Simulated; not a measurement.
The system is MnIr.

```
CELL_PARAMETERS angstrom
2.72590 0.00000 0.00000
0.00000 2.72590 0.00000
0.00000 0.00000 3.64300
ATOMIC_POSITIONS crystal
Ir 0.00000 0.00000 0.00000
Mn 0.50000 0.50000 0.50000
```

Base run:

- Program: an electronic-structure code
- Functional: PBEsol
- Potentials or basis: all-electron LAPW, scalar-relativistic
- Cutoff: 280 eV
- Density cutoff: 1120 eV
- Basis error allowed: 0.001 eV/atom
- k mesh: 10 × 10 × 7
- Occupations: fermi-dirac, width 0.05 eV
- Spin: collinear spin, ferromagnetic start
- Starting moments: [0.6, 4.0] μB
- Hubbard terms: Ir d U = 8 eV, Mn d U = 8 eV

Its results: band gap on the k mesh none (metal or under the smearing width); pressure 34.4 GPa; net moment 4.81 μB per cell; site moments Ir +0.10; Mn +4.57 μB.

Task: The run is repeated on the same cell with these changes: hubbard terms from Ir d U = 8 eV, Mn d U = 8 eV to Ir d U = 4 eV, Mn d U = 4 eV. What comes out?

Result: Band gap on the k mesh none (metal or under the smearing width); pressure 22.8 GPa; net moment 4.25 μB per cell; site moments Ir -0.10; Mn +4.26 μB.

Caveats: the magnetic state may not be the lowest; U is the effective U less J, on atomic orbitals that reach past the spheres; the U is typed as a test and isn't derived for this compound; the pressure on the cell as given is tens of GPa (some runs).

Not every run made on this cell is shown here.

Of two timed runs behind this (inputs of 2 atoms), the shorter took 66 s of wall time and the longer 6.9 min, on 2 threads of Arm Neoverse V2. Launch command: `dft run input.yaml --threads 2 --pin off --max-ram 6144MiB --backend cpu --events-out ev --progress --plain --runs-dir out`. The hosts were shared with other jobs. The program was a development build.
